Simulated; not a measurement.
The system is BaAs2Pd2.

```
Ba Pd As
1.0
     4.37614    0.00000    0.00000
     0.00000    4.37614    0.00000
     0.00000    0.00000    5.78548
Ba Pd As
1 2 2
Cartesian
  0.0000 0.0000 0.0000
  0.0000 2.1881 2.8927
  2.1881 0.0000 2.8927
  2.1881 2.1881 1.5927
  2.1881 2.1881 4.1928
```

The cell is a database's computed one.

```yaml
Program: an electronic-structure code
Task: relaxation of cell and atoms
Functional: revPBE
Dispersion: D3(BJ)
Potentials_or_basis: built-in PAW
Cutoff: "420 eV (not typed: the program's choice for these potentials)"
k_mesh: 6 × 6 × 5
Occupations: fermi-dirac, width 0.05 eV
Spin: no spin polarisation
```

At the start: volume 22.16 Å³/atom.

Question: How do energy, volume and symmetry change on relaxing?

Answer: It ends after 6 steps and the volume is 20.73 Å³/atom (-6.5 %); space group P4/mmm (No. 123, to 0.05 Å).

The path:
```
step  energy change (eV)  largest force (eV/Å)  volume (Å³)
   1              0.0000                0.7014       110.80
   2             -0.1254                0.3032       102.91
   3             -0.1339                0.0448       103.87
   4             -0.1350                0.0029       103.62
   5             -0.1350                0.0015       103.65
   6             -0.1332                0.0018       103.65
```

Final structure:
```
Ba Pd As
1.0
     4.31903    0.00000    0.00000
     0.00000    4.31903    0.00000
     0.00000    0.00000    5.55631
Ba Pd As
1 2 2
Direct
  0.00000 0.00000 0.00000
  0.00000 0.50000 0.50000
  0.50000 0.00000 0.50000
  0.50000 0.50000 0.25210
  0.50000 0.50000 0.74790
```

Caveat: the plane-wave basis is chosen anew once the cell has moved, so the energies of steps on either side of that aren't comparable; the PAW data sets come from PBE, with cores solved anew for the run's functional, which leaves a small shift of forces and pressure.

The revPBE+D3(BJ) cell relaxation behind this (5 atoms in its input) took 25 s (wall time) on 2 threads of Intel Xeon Platinum 8259CL (Skylake/Cascade Lake), with a peak memory of 0.55 GiB. Command: `dft run input.yaml --threads 2 --pin off --max-ram 5632MiB --backend cpu --events-out ev --progress --plain --runs-dir out`. The host was shared with other jobs. The program was a development build.
